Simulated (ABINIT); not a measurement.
The system is CsI.

```
Cs I
1.0
     4.56670    0.00000    0.00000
     0.00000    4.56670    0.00000
     0.00000    0.00000    4.56670
Cs I
1 1
Direct
  0.00000 0.00000 0.00000
  0.50000 0.50000 0.50000
```

Base run:

* Program: ABINIT 10.8.3 (patched build)
* Functional: BLYP
* Potentials or basis: JTH PAW PBE v2.0
* Cutoff: 544 eV
* k mesh: 6 × 6 × 6
* Occupations: fermi-dirac, width 0.05 eV
* Spin: no spin polarisation

Its results: band gap on the k mesh 3.94 eV, indirect (least direct gap 4.03 eV); pressure 1.9 GPa.

Q: After a change of settings the same cell gave: band gap on the k mesh 4.45 eV, indirect (least direct gap 4.54 eV); pressure 3.0 GPa. Which change was it?
A. functional from BLYP to PBEsol; k mesh from 6 × 6 × 6 to 4 × 4 × 4
B. functional from BLYP to PBEsol; k mesh from 6 × 6 × 6 to 8 × 8 × 8
C. functional from BLYP to HCTH407

A: C.

Caveats: the PAW data sets were made with another functional, which shifts forces and pressure a little; spin-orbit coupling is left out, which moves the levels of the heavy elements.

Runs at the PBE level aren't shown here.

Wall-clock times with 2 atoms in the input: PBEsol single point (2 runs), 9.8 to 26 s each; HCTH407 band structure, 36 s; BLYP band structure, 37 s. They ran on one thread of Arm Neoverse V2. Launch command: `abinit run.abi > log 2>&1`. Each time covers all that its run computed. The hosts were shared, so the times are rough.
